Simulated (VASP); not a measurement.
## C3N4: equation of state with PBE

C3N4:

```
N C
1.0
     3.45676    0.00000    0.00000
     0.00000    3.45676    0.00000
     0.00000    0.00000    3.45676
N C
4 3
Direct
  0.75431 0.24569 0.24569
  0.24569 0.75431 0.24569
  0.75431 0.75431 0.75431
  0.24569 0.24569 0.75431
  0.00000 0.50000 0.00000
  0.50000 0.00000 0.00000
  0.00000 0.00000 0.50000
```

The cell comes from a database or a generator and needn't be the stable form of this composition.

```
Program             : VASP 6.6.1
Task                : equation of state
Functional          : PBE
Potentials or basis : VASP PAW PBE potentials, release 64 (N, C)
Cutoff              : 520 eV
k mesh              : 8 × 8 × 8
Occupations         : fermi-dirac, width 0.05 eV
Spin                : no spin polarisation
```

* Equilibrium volume: 5.90 Å³/atom
* Bulk modulus at fixed shape and positions: 400 GPa
* Pressure derivative of the bulk modulus: 4.0

Energy against volume, from the lowest point:
```csv
volume (Å³/atom),energy (meV/atom)
5.547,29.85
5.665,12.90
5.783,3.18
5.901,0.00
6.019,2.72
6.137,10.81
6.255,23.70
```

All runs of the series together: 2.7 min on 1 thread of AMD EPYC 9R45 96-Core Processor (Zen 5), on a shared host.

Caveat: the cell was scaled at fixed shape and fractional positions, which overstates the stiffness of a crystal with free parameters, most of all of layers and chains.
